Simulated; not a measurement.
# Ti: how well frozen cores do

Does the method matter for Ti? The same cell, functional and mesh are run with all-electron LAPW, PAW on the default files and datasets made for this crystal.

This is Ti in the bcc structure; at room conditions it is hcp.

Program: an electronic-structure code. Level of theory: DFT r²SCAN, scalar-relativistic. These are calculated values, not measurements.

1 further run of the same task is left out (it didn't finish).

### 1 The system as given

Symmetry: Im-3m, No. 229, cubic system. Conventional cell: a = 3.252 Å, b = 3.252 Å, c = 3.252 Å, α = 90.00°, β = 90.00°, γ = 90.00°. Ti (site symmetry m-3m) is surrounded by 8 Ti at 2.82 Å.

Coordinates:

```cif
data_structure
_symmetry_space_group_name_H-M 'P 1'
_symmetry_Int_Tables_number 1
_cell_length_a 2.8160
_cell_length_b 2.8160
_cell_length_c 2.8160
_cell_angle_alpha 109.471
_cell_angle_beta 109.471
_cell_angle_gamma 109.471
_cell_volume 17.19
loop_
_atom_site_label
_atom_site_type_symbol
_atom_site_fract_x
_atom_site_fract_y
_atom_site_fract_z
_atom_site_occupancy
Ti1 Ti 0.00000 0.00000 0.00000 1
```

The cell is one relaxed in the Materials Project, used as it stands.

### 2 All-electron LAPW

File input.yaml:

```yaml
crystal:
  lattice:
    - [-1.6258179727, 1.6258179727, 1.6258179727]
    - [1.6258179727, -1.6258179727, 1.6258179727]
    - [1.6258179727, 1.6258179727, -1.6258179727]
  atoms:
    - { symbol: Ti, position: [0.0, 0.0, 0.0] }
kpoints:
  mp_grid: { grid: [18, 18, 18] }
  band_path:
    path:
      - [0.0, 0.0, 0.0]
      - [0.5, -0.5, 0.5]
      - [0.0, 0.0, 0.5]
      - [0.0, 0.0, 0.0]
      - [0.25, 0.25, 0.25]
      - [0.5, -0.5, 0.5]
      - [0.25, 0.25, 0.25]
      - [0.0, 0.0, 0.5]
    npoints: 14
scf:
  occupations: { method: fermi_dirac, width: 0.05 }
hamiltonian:
  xc: r2scan
  pseudopotentials: { kind: all_electron, lapw: { basis_error: 0.001 } }
output:
  forces: true
  stress: true
  eigenvalues: true
  populations: true
  dos: { projected: true, de: 0.2, e_range: [-14, 8] }
```

Command:

```console
$ dft run input.yaml --threads 1 --pin off --max-ram 2048MiB --backend cpu --events-out ev --progress --plain --runs-dir out
```

### 3 PAW on the default files

input.yaml: that of step 2 with these lines changed.

```diff
@@ -24,3 +24,3 @@
   xc: r2scan
-  pseudopotentials: { kind: all_electron, lapw: { basis_error: 0.001 } }
+  pseudopotentials: { kind: paw }
 output:
@@ -29,3 +29,9 @@
   eigenvalues: true
+  efg: { contact_densities: true }
   populations: true
+  bader: true
   dos: { projected: true, de: 0.2, e_range: [-14, 8] }
+  write_density: true
+  write_potential: true
+  elf: true
+  volumetric_format: npy
```

### 4 Datasets made for this crystal

input.yaml: that of step 3 with these lines changed.

```diff
@@ -19,3 +19,3 @@
       - [0.0, 0.0, 0.5]
-    npoints: 14
+    npoints: 8
 scf:
@@ -24,3 +24,3 @@
   xc: r2scan
-  pseudopotentials: { kind: paw }
+  pseudopotentials: { kind: all_electron, datasets: crystal }
 output:
@@ -30,8 +30 @@
   efg: { contact_densities: true }
-  populations: true
-  bader: true
-  dos: { projected: true, de: 0.2, e_range: [-14, 8] }
-  write_density: true
-  write_potential: true
-  elf: true
-  volumetric_format: npy
```

(Steps that only read results are left out.)

What does the calculation give? Wanted: pressure; gap; highest ELF.

**Answer**, as computed:

| quantity | value |
| --- | --- |
| pressure | LAPW 0.10, PAW 0.06, crystal datasets 0.09 GPa |
| gap (LAPW) | none |
| highest ELF (PAW) | 0.63, 1.78 Å from Ti |

The pressure is within half a GPa of zero, so the volume is close to equilibrium at this level. There is no gap at this level; the crystal is a metal here. Within 0.3 eV of the Fermi level the largest projected share is Ti 3d (93 %). The projection holds only the free atom's occupied shells (Ti 4s, Ti 3d in this range). PAW lies -0.03 GPa from LAPW in pressure.

Cost: 3 timed runs behind this needed 9.3 to 10 s of wall time each, on one thread of Arm Neoverse V2. The hosts were shared, so the times are rough. The program was a development build.
